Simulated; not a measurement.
MgW: enthalpy under pressure, worked through

The calculation used DFT PBE, scalar-relativistic, plane waves, PAW. Settings: 420 eV cutoff, 10×14×10 k-mesh, Gaussian smearing of 0.10 eV, no spin polarisation.

Starting point, cell and atoms relaxed:

```xyz
4
Lattice="4.7438 0.0000 0.0145 0.0000 3.3664 0.0000 -0.0130 0.0000 4.2846" Properties=species:S:1:pos:R:3 pbc="T T T"
Mg    2.3621    0.8416    3.2207
Mg    2.3687    2.5248    1.0784
W    -0.0098    2.5248    3.2135
W    -0.0033    0.8416    1.0712
```

Cell and atoms were relaxed at each target pressure within the start's symmetry (Cmmm), at zero temperature; other phases can be more stable under pressure. H = E + PV with P the target; E is the free energy at the smearing used, whose derivative the pressure is, per atom and counted from zero pressure.

Spin–orbit coupling is left out, which can shift energies with elements as heavy as these.

| P (GPa) | V (Å³/atom) | E − E0 (meV) | H − H0 (meV) |
| --- | --- | --- | --- |
| 0 | 17.106 | 0.0 | 0.0 |
| 2 | 16.869 | 1.5 | 212.0 |
| 5 | 16.543 | 8.5 | 524.8 |
| 10 | 16.060 | 30.9 | 1033.3 |
| 20 | 15.258 | 104.9 | 2009.6 |
| 40 | 14.073 | 322.5 | 3836.0 |

Problem. Thermodynamics gives dH/dP = V along a relaxed path. Integrate V over P by the trapezoid rule and compare with the computed enthalpies.

Solution. With 1 eV/Å³ = 160.22 GPa, each step adds the mean volume times ΔP / 160.22:
```tsv
P (GPa)	∫V dP (meV)	H − H0 (meV)	difference (meV)
2	212.1	212.0	0.0
5	524.9	524.8	0.1
10	1033.6	1033.3	0.3
20	2011.0	2009.6	1.4
40	3841.7	3836.0	5.7
```

V(P) curves upward, so the trapezoid rule runs high; integrating a smooth curve through the same points (P as a polynomial of degree 4 in ln V) puts that excess at about 5.8 meV at 40 GPa, against the 5.7 meV found.

Problem. At 40 GPa, how much of the enthalpy change is stored energy and how much is the PV term?

Solution. E rises by 323 meV/atom and PV is 40 × 14.073 / 160.22 = 3513 meV/atom, so PV makes 92 % of ΔH. So between rival structures at high pressure a small difference in volume can outweigh the difference in energy: 1 % of this volume is worth 35.1 meV/atom at this pressure.

Problem. What bulk modulus do the lowest pressures give, and how is the compression shared among the axes?

Solution. From the pressures that the runs reached, -2.02 GPa (17.363 Å³) and 1.99 GPa (16.869 Å³), B = −ΔP/Δln V = 4.01 / 0.0289 = 139 GPa, a mean over that range. The linear compressibilities −Δln(length)/ΔP are 3.25 along a, 1.79 along b, 2.16 along c (in TPa⁻¹). With fixed angles they add up to 1/B: 7.20 against 7.20. Softest: a, at 45 % of the volume change per axis.

Time and hardware: 7 of the runs behind this (inputs of 4 atoms) took 83 s to 10 min of wall time each (median 1.8 min), on one thread of Arm Neoverse V2 or Intel Xeon at 2.5 GHz (Skylake/Cascade Lake). For example: PBE cell relaxation, 10 min. Launch command: `dft run input.yaml --threads 1 --pin off --max-ram 2560MiB --backend cpu --events-out ev --progress --plain --runs-dir out`. The hosts were shared, and the program was a development build.
